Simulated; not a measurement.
Ga:

```xyz
2
Lattice="1.3830 -4.0265 0.0000 1.3830 4.0265 0.0000 -0.1174 0.0000 3.3299" Properties=species:S:1:pos:R:3 pbc="T T T"
Ga    1.2949    2.9716    2.4974
Ga    1.3536   -2.9716    0.8325
```

This isn't the form of Ga at room conditions, which is orthorhombic.

| Item | Value |
| --- | --- |
| Program | unnamed code |
| Task | relaxation of cell and atoms |
| Functional | PBE |
| Potentials or basis | built-in PAW |
| Cutoff | 420 eV (not typed: the program's choice for these potentials) |
| k mesh | 10 × 10 × 8 |
| Occupations | fermi-dirac, width 0.05 eV |
| Spin | no spin polarisation |

At the start: volume 18.54 Å³/atom.

Task: Where does the relaxation end?

Result: It ends after 8 steps and the volume is 19.14 Å³/atom (+3.2 %); space group Cmcm (No. 63, to 0.05 Å).

The path:
```
step  energy change (eV)  largest force (eV/Å)  volume (Å³)
   1              0.0000                0.2016        37.09
   2             -0.0139                0.0432        37.94
   3             -0.0192                0.0146        38.20
   4             -0.0230                0.0036        38.37
   5             -0.0238                0.0000        38.28
   6             -0.0241                0.0031        38.25
   7             -0.0241                0.0015        38.28
   8             -0.0244                0.0015        38.28
```

Final structure:
```xyz
2
Lattice="1.4474 -4.1015 0.0265 1.4474 4.1015 0.0265 -0.0591 0.0000 3.2235" Properties=species:S:1:pos:R:3 pbc="T T T"
Ga    1.4031    2.9910    2.4441
Ga    1.4326   -2.9910    0.8324
```

Caveat: the plane-wave basis is chosen anew once the cell has moved, so the energies of steps on either side of that aren't comparable.

Cost: the PBE cell relaxation behind this (2 atoms in its input) took 53 s on 2 threads of Arm Neoverse V2, with a peak memory of 0.42 GiB. Command: `dft run input.yaml --threads 2 --pin off --max-ram 5632MiB --backend cpu --events-out ev --progress --plain --runs-dir out`. The host was shared, so the time is rough. The program was a development build.
